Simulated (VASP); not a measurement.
Crystal: Li3Pb.

```
Pb Li
1.0
    -2.33574    2.33574    3.34429
     2.33574   -2.33574    3.34429
     2.33574    2.33574   -3.34429
Pb Li
1 3
Cartesian
  0.0000 0.0000 0.0000
  0.0000 0.0000 3.3443
  2.3357 0.0000 1.6721
  0.0000 2.3357 1.6721
```

The cell comes from a database or a generator and needn't be the stable form of this composition.

- Program: VASP 6.6.1
- Task: single point
- Functional: PBE
- Potentials or basis: VASP PAW PBE potentials, release 64 (Pb_d, Li_sv)
- Cutoff: 520 eV
- k mesh: 8 × 8 × 8
- Occupations: fermi-dirac, width 0.05 eV
- Spin: no spin polarisation

On this cell: largest force under 0.003 eV/Å; band gap on the k mesh none (metal or under the smearing width).

The same run follows on a disturbed copy (atoms moved at random, drawn with an rms of 0.05 Å):

```xyz
4
Lattice="-2.3357 2.3357 3.3443 2.3357 -2.3357 3.3443 2.3357 2.3357 -3.3443" Properties=species:S:1:pos:R:3 pbc="T T T"
Pb    0.0131   -0.0296   -0.0073
Li    0.0182   -0.0216    3.3103
Li    2.3059    0.0517    1.6774
Li    0.0172    2.2640    1.7020
```

Question: What does the disturbed cell give?

Answer: The energy (extrapolated to zero smearing) moves by +3.7 meV/atom; largest force 0.212 eV/Å; band gap on the k mesh none (metal or under the smearing width).

Forces in eV/Å, atoms in the order of the input:
```
Pb  -0.055  0.071  0.081
Li  -0.037  0.005  0.075
Li   0.101 -0.178 -0.055
Li  -0.008  0.102 -0.100
```

Time and hardware: of two timed runs behind this (PBE single point; inputs of 4 atoms), the shorter needed 80 s of wall time and the longer 4.1 min, on one MPI rank of Intel Xeon Platinum 8488C (Sapphire Rapids). Launch command: `mpirun -np 1 vasp_std > vasp.out`. The hosts were shared with other jobs, which can slow a run.
